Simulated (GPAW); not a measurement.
Here is a GPAW 26.7.0 calculation.

Contents of run.py:

```python
from ase import Atoms
from ase.eos import EquationOfState
from ase.io import Trajectory
from ase.units import GPa
from gpaw import GPAW, PW

atoms = Atoms(['Pt', 'Ni', 'Ni', 'Ni'],
              cell=[[3.62456679, 0.0, 0.0],
                    [0.0, 3.62456679, 0.0],
                    [0.0, 0.0, 3.62456679]],
              scaled_positions=[[0.0, 0.0, 0.0],
                                [0.5, 0.5, 0.0],
                                [0.0, 0.5, 0.5],
                                [0.5, 0.0, 0.5]],
              pbc=True)
atoms.set_initial_magnetic_moments([0.0, 1.0, 1.0, 1.0])

traj = Trajectory('eos.traj', 'w')
volumes, energies = [], []
for x in [0.94, 0.96, 0.98, 1.0, 1.02, 1.04, 1.06]:
    a = atoms.copy()
    a.set_cell(atoms.cell * x**(1 / 3), scale_atoms=True)
    calc = GPAW(mode=PW(600),
                xc='LDA',
                kpts={'size': (6, 6, 6), 'gamma': True},
                occupations={'name': 'fermi-dirac', 'width': 0.05},
                nbands=54,
                convergence={'density': 1e-05, 'energy': 1e-05},
                maxiter=150,
                txt=f'eos-{x:.2f}.txt')
    a.calc = calc
    energies.append(a.get_potential_energy(force_consistent=True))
    volumes.append(a.get_volume())
    p = -a.get_stress()[:3].mean() / GPa
    calc.write(f'eos-{x:.2f}.gpw')
    traj.write(a)
    print(f'{x:.2f} {volumes[-1]:10.4f} A^3 {energies[-1]:14.6f} eV {p:9.3f} GPa', flush=True)

v0, e0, B = EquationOfState(volumes, energies, eos='birchmurnaghan').fit()
print(f'V0 = {v0:.4f} A^3, E0 = {e0:.6f} eV, B0 = {B / GPa:.2f} GPa')
```

Potentials or basis: the program's PAW data sets (release 1.2.1) made for this functional, pw.

Launch:

```console
$ OMP_NUM_THREADS=1 python run.py
```

Estimate the pressure derivative of the bulk modulus.

5.3.

What does it give for the bulk modulus?

262 GPa.

Energy against volume, from the lowest point:
| volume (Å³/atom) | energy (meV/atom) |
| --- | --- |
| 11.190 | 2.14 |
| 11.428 | 0.00 |
| 11.666 | 5.75 |
| 11.904 | 18.42 |
| 12.143 | 37.16 |
| 12.381 | 61.20 |
| 12.619 | 89.88 |

Caveat: the stock nickel data set gives pressures a few GPa off other programs. Spin-orbit coupling is left out, which matters for the levels of Pt.

The LDA equation of state behind this (4 atoms in its input) took 9.9 min on one thread of Arm Neoverse V2. The host was shared, so the time is rough.
